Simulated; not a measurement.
# Cu3Pd: the effect of functional

The system is Cu3Pd.

```
Pd Cu
1.0
     3.69000    0.00000    0.00000
     0.00000    3.69000    0.00000
     0.00000    0.00000    3.69000
Pd Cu
1 3
Direct
  0.00000 0.00000 0.00000
  0.50000 0.50000 0.00000
  0.50000 0.00000 0.50000
  0.00000 0.50000 0.50000
```

Alike in all runs:

```yaml
Program: an electronic-structure code
Task: band structure
Potentials_or_basis: built-in PAW
k_mesh: 4 × 4 × 4
Occupations: fermi-dirac, width 0.05 eV
Spin: no spin polarisation
```

```csv
functional,cutoff,pressure (GPa)
LDA,420 eV (not typed: the program's choice for these potentials),-11.4
PBEsol,420 eV (not typed: the program's choice for these potentials),-5.5
r2SCAN,500 eV (not typed: the program's choice for these potentials),?
```

What does the run with functional r2SCAN give?

Pressure -2.9 GPa.

Caveats: all runs use coarse meshes; the PAW data sets come from PBE, with cores solved anew for the run's functional, which leaves a small shift of forces and pressure.

Wall time of the runs with 4 atoms in the input: PBEsol band structure, 3.3 s; LDA band structure, 5.5 s; r2SCAN band structure, 6.5 s. They ran on 2 threads of AMD EPYC 7R13 (Zen 3). The times give a sense of scale, and aren't a controlled comparison. The hosts were shared, and the program was a development build.
